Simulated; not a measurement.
A plane-wave DFT run (scalar-relativistic PAW potentials unless the input names others): input and command.

```yaml
crystal:
  lattice:
    - [5.8153674755, -2.0505493915, -0.0768523584]
    - [5.8153674755, 2.0505493915, -0.0768523584]
    - [-1.6423821926, 0.0, 4.8022566138]
  atoms:
    - { symbol: In, position: [0.8881706606, 0.8881706606, 0.0478327514] }
    - { symbol: In, position: [0.1118293394, 0.1118293394, 0.9521672486] }
    - { symbol: Se, position: [0.6618440302, 0.6618440302, 0.6685497164] }
    - { symbol: Se, position: [0.3381559698, 0.3381559698, 0.3314502836] }
basis:
  ecutwfc: 500
  ecutrho_ratio: 1
kpoints:
  mp_grid: { grid: [8, 8, 6] }
hamiltonian:
  xc: r2scan
scf:
  occupations: { method: gaussian, width: 0.02 }
  max_iter: 50
output:
  forces: true
  eigenvalues: true
  stress: true
```

```bash
dft run input.yaml --threads 1 --pin off --max-ram 2560MiB --backend cpu --events-out ev --progress --plain --runs-dir out
```

Abridged log:
```
Basis set: ecut = 500 eV, 2891 PW (Γ), exchange–correlation on 144×144×120 points (64 copies of the dense FFT grid, shifted against one another)
Bands: 35, of which v1, the nominal top of the filled ones, is band 29 counted from 1 (28 counted from 0)
Symmetry: 4 space group operations
k-points: 114 of 384
SCF iter   1: F=—  HF=-22183.795570 eV  |F-HF|=—  |Δ(HF+E_count)|=         —  Δρ=7.19e-3  dr2=5.31e-2  dr2_τ=8.06e-2  ethr=1.77e-3  ⟨swp⟩=7.3  Hψ=17560  notcnv=0
SCF iter   2: F=—  HF=-22183.793184 eV  |F-HF|=—  |Δ(HF+E_count)|=   2.39e-3  Δρ=3.07e-3  dr2=8.13e-3  dr2_τ=1.80e-4  ethr=9.16e-5  ⟨swp⟩=2.1  Hψ=7660  notcnv=0  defer=188
SCF iter   3: F=—  HF=-22183.794655 eV  |F-HF|=—  |Δ(HF+E_count)|=   1.47e-3  Δρ=8.84e-4  dr2=7.33e-4  dr2_τ=1.37e-5  ethr=1.40e-5  ⟨swp⟩=2.1  Hψ=6438  notcnv=0  defer=74
automatic band count: iteration 3 solves 34 bands in place of 35: the levels show a gap, and the empty bands left out lie too high to hold charge; the band table lists the bands solved (type scf.n_extra_bands for more)
SCF iter   4: F=—  HF=-22183.795080 eV  |F-HF|=—  |Δ(HF+E_count)|=   4.25e-4  Δρ=2.56e-4  dr2=4.66e-5  dr2_τ=8.40e-7  ethr=1.26e-6  ⟨swp⟩=2.9  Hψ=7510  notcnv=0  defer=74
SCF iter   5: F=—  HF=-22183.795154 eV  |F-HF|=—  |Δ(HF+E_count)|=   7.40e-5  Δρ=5.29e-5  dr2=2.31e-6  dr2_τ=2.81e-8  ethr=8.04e-8  ⟨swp⟩=3.0  Hψ=7108  notcnv=0  defer=74
SCF iter   6: F=—  HF=-22183.795157 eV  |F-HF|=—  |Δ(HF+E_count)|=   2.50e-6  Δρ=1.00e-5  dr2=1.02e-7  dr2_τ=3.55e-9  ethr=3.99e-9  ⟨swp⟩=2.0  Hψ=5968  notcnv=0  defer=74
SCF iter   7: F=-22183.795157 eV  HF=-22183.795157 eV  |F-HF|=6.54e-9  |Δ(HF+E_count)|=   1.52e-7  Δρ=2.39e-6  dr2=4.05e-9  dr2_τ=1.56e-10  ethr=1.72e-10  ⟨swp⟩=8.1  Hψ=15462  notcnv=0
SCF 1 converged in 7 iterations: F = -22183.795157 eV  dr2 = 4.05e-9
SCF converged after 7 iterations
Free energy (F): -22183.795157 eV
Harris-Foulkes:  -22183.795157 eV  (|F-HF|=6.54e-9)
Internal energy: -22183.795157 eV  (E = F + TS)
E sigma→0 (E₀):  -22183.795157 eV
Fermi energy:    7.737066 eV
--- Forces (eV/Å), atoms counted from 1 ---
  atom   1  In     0.08450704     0.00000000     0.11666001
  atom   2  In    -0.08450704     0.00000000    -0.11666001
  atom   3  Se    -0.08807400     0.00000000    -0.05262279
  atom   4  Se     0.08807400     0.00000000     0.05262279
--- Stress (GPa, compression-positive) ---
        5.159384       0.000000       0.184051
        0.000000       5.241371       0.000000
        0.184051       0.000000       5.443971
  P = ⅓ Tr σ = 5.2816 GPa (52.816 kbar)
```

Task: What is wrong with this input?

Result: The fault is a density cutoff too low for products of the waves, which reach up to 4 times the waves' cutoff (basis.ecutrho_ratio: not typed → 1, the first being the value of the sound run). Setting it back cures it. The log, from which this was withheld above, says: «Warning: basis.ecutrho_ratio = 1 (ecutrho = 500 eV) is below the records' recommended 2000 eV» «settings of this run that can trade accuracy for cost: basis.ecutrho_ratio < 4. Do not mix this run's numbers with those of runs without the same settings; the input reference describes each key» The run converged all the same, with an energy at zero smearing 325 meV/atom below the reference's, pressure 5.28 GPa, largest force 0.144 eV/Å, gap on the mesh 1.48 eV, so convergence alone doesn't show that an input is right. A reference run from the same start on usual settings converged with pressure 0.00 GPa, largest force 0.004 eV/Å, gap on the mesh 1.53 eV.

Time: 88 s on 1 thread of Arm Neoverse V2, on a shared host, peak memory 0.8 GiB.